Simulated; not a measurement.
The cell is a 4-atom cell of GaSe (R3m) from a materials database; cell and atoms were relaxed with r2SCAN+rVV10. It is trigonal, R3m (No. 160); conventional cell a = 3.756 Å, c = 24.090 Å, 24.53 Å³ an atom. Around Ga lie 1 Ga at 2.43 Å and 3 Se at 2.46 Å; around Se lie 3 Ga at 2.46 Å.

```
Ga Se
1.0
     1.87796    1.08424    8.02988
    -1.87796    1.08424    8.02988
     0.00000   -2.16848    8.02988
Ga Se
2 2
Direct
  0.94935 0.94935 0.94935
  0.05030 0.05030 0.05030
  0.23468 0.23468 0.23468
  0.43167 0.43167 0.43167
```

3 runs of the program on this cell differ in the functional (and in the settings that go with it). Levels are in eV from each run's valence top; v1 is the last filled band, c1 the first empty one.

Run A, mean stress +0.8 GPa (compression positive):
```tsv
point	v2	v1	c1	c2
Γ	-1.40	-1.40	2.29	2.74
T	-1.30	0.00	1.46	2.67
H₂	-2.58	-2.28	1.97	3.05
```

Run B, mean stress +3.0 GPa (compression positive):
```tsv
point	v2	v1	c1	c2
Γ	-1.34	-1.34	1.85	2.24
T	-1.24	0.00	0.96	2.18
H₂	-2.49	-2.20	1.73	2.69
```

Run C, mean stress -1.7 GPa (compression positive):
```tsv
point	v2	v1	c1	c2
Γ	-1.33	-1.33	1.68	2.07
T	-1.23	0.00	0.72	2.01
H₂	-2.52	-2.21	1.63	2.55
```

Task: Match the runs to LDA, PBE, r2SCAN.

Result: A is r2SCAN, B is PBE, C is LDA. In order of the gap: LDA 0.72, PBE 0.96, r2SCAN 1.46 eV.

Spin-unpolarised throughout; all numbers are computed.

The runs are scalar-relativistic, without spin-orbit coupling.

Cost: 5 timed runs behind this (inputs of 4 atoms) took 12 s to 3.8 min of wall time each (median 26 s), on 2 threads of Intel Xeon Platinum 8175M (Skylake/Cascade Lake). For example: LDA single point, 12 s; PBE band structure, 14 s; r2SCAN single point, 26 s; r2SCAN+rVV10 relaxation, 3.8 min. This isn't a like-for-like benchmark. The hosts were shared, so the times are rough. The program was a development build.
